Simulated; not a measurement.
**SnSb**

```
Sn Sb
1.0
     0.00000    3.06500    3.06500
     3.06500    0.00000    3.06500
     3.06500    3.06500    0.00000
Sn Sb
1 1
Direct
  0.00000 0.00000 0.00000
  0.50000 0.50000 0.50000
```

Atom numbers follow the list: Sn1, Sb2.

The conventional cell has a = 6.130 Å, b = 6.130 Å, c = 6.130 Å, α = 90.00°, β = 90.00°, γ = 90.00°. Sn (atom 1) has 6 Sb at 3.06 Å as nearest neighbours. Sb (atom 2) has 6 Sn at 3.06 Å as nearest neighbours.

The cell is COD entry 9008724, as deposited and not checked against the literature; nothing was relaxed.

No spin–orbit coupling, which matters for the heavy atoms here.

Methods: DFT, LDA, all-electron LAPW, scalar-relativistic; DFT, LDA, PAW with the program's default frozen-core files, scalar-relativistic.

For LAPW: a Γ-centred 9×9×9 k mesh, Fermi–Dirac smearing of 0.03 eV, basis error target 1 meV/atom, no spin polarisation. PAW takes a cutoff of 420 eV at this cell (files made with PBE, cores remade for this functional). The runs share mesh, smearing and spin set-up. Values come from LAPW unless marked.

```yaml
Density_of_states_at_the_Fermi_level_0.2_eV_bin: 1.08 states/eV per cell
Band_gap: "none: with an odd electron count and no spin polarisation the bands can't all be full, a metal in this set-up (spin order or a larger cell could open a gap)"
Pressure_at_this_cell: -2.45 GPa
Volume_per_atom: 28.79 Å³
```

(1) Give the computed value. Löwdin charges (with 0.05 e of the cell spilling out of the atomic basis, so their sizes and signs hang on that basis).

(2) Give the computed value. Bader charges (from the PAW run).

Answers

(1) Sn1 0.01, Sb2 0.04 e.

(2) Sn1 +0.28, Sb2 -0.28 e.

Run times: of two timed runs behind this (inputs of 2 atoms), the shorter took 12 s of wall time and the longer 14 s, on one thread of Intel Xeon Platinum 8488C (Sapphire Rapids). Launch command: `dft run input.yaml --threads 1 --pin off --max-ram 3072MiB --backend cpu --events-out ev --progress --plain --runs-dir out`. The hosts were shared, and the program was a development build.
